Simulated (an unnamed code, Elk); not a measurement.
Field gradients at the nuclei of CuI

```yaml
crystal:
  lattice:
    - [4.09020, 0.00000, 0.00000]
    - [0.00000, 4.09020, 0.00000]
    - [0.00000, 0.00000, 6.55146]
  atoms:
    - { symbol: Cu, position: [0.50000, 0.50000, 0.00000] }
    - { symbol: Cu, position: [0.00000, 0.00000, 0.00000] }
    - { symbol: I, position: [0.50000, 0.00000, 0.25697] }
    - { symbol: I, position: [0.00000, 0.50000, 0.74303] }
```

Atoms are numbered in the order listed.

Structure from Materials Project entry mp-22863 (possibly hypothetical), not relaxed further.

Levels of theory: DFT, r2SCAN, all-electron PAW with datasets made for the crystal, scalar-relativistic (unnamed code); DFT, PBE, all-electron APW+lo, Dirac cores, scalar-relativistic bands (Elk 11.2.3 with local patches); DFT, r2SCAN, PAW with the unnamed code's default frozen-core files, scalar-relativistic (unnamed code).

For the crystal-made all-electron datasets (AE datasets): a Γ-centred 6×6×4 k mesh, Fermi–Dirac smearing of 0.02 eV, cutoff 260 eV (chosen by the program for this cell), no spin polarisation. Elk uses a Γ-centred 7×7×4 k mesh, Fermi–Dirac smearing of 0.0136 eV, R·Kmax = 8 on the mean sphere radius, lmax = 10; no run of a second program bears this one out, and levels, gaps and moments can depend on Elk's basis and start. PAW takes a cutoff of 500 eV at this cell (files made with PBE, cores remade for this functional). The unnamed-code runs share mesh, smearing and spin set-up.

No spin–orbit coupling: at heavy atoms the gradients can be off by tens of per cent for that reason.

Vzz is the principal value of largest size of the traceless field-gradient tensor, in 10²¹ V/m², and η = (Vxx − Vyy)/Vzz with |Vzz| ≥ |Vyy| ≥ |Vxx|.

**Question.** Give the field gradient at each independent site.

**Answer.** 
```tsv
site	site symmetry	Vzz (η), AE datasets r²SCAN	Vzz (η), Elk PBE	Vzz (η), PAW r²SCAN
Cu1	-4m2	-0.82 (η = 0.00)	-0.60 (η = 0.00)	-0.79 (η = 0.00)
I3	4mm	12.84 (η = 0.00)	13.19 (η = 0.00)	12.65 (η = 0.00)
```

**Question.** Taking Q(Cu-63) = -0.22 b, what quadrupole coupling constant follows at Cu1 from AE datasets r²SCAN?

**Answer.** Cq = eQVzz/h = 24.180 MHz × -0.22 × (-0.82) = 4.36 MHz.

**Question.** Taking Q(I-127) = -0.696 b, what quadrupole coupling constant follows at I3 from AE datasets r²SCAN?

**Answer.** Cq = eQVzz/h = 24.180 MHz × -0.696 × (12.84) = -216 MHz.

Wall times with 4 atoms in the input: unnamed code (2 runs), 37 to 39 s each on one thread (processor not recorded). The times give a sense of scale. Some hosts were shared with other jobs. The unnamed code was a development build.
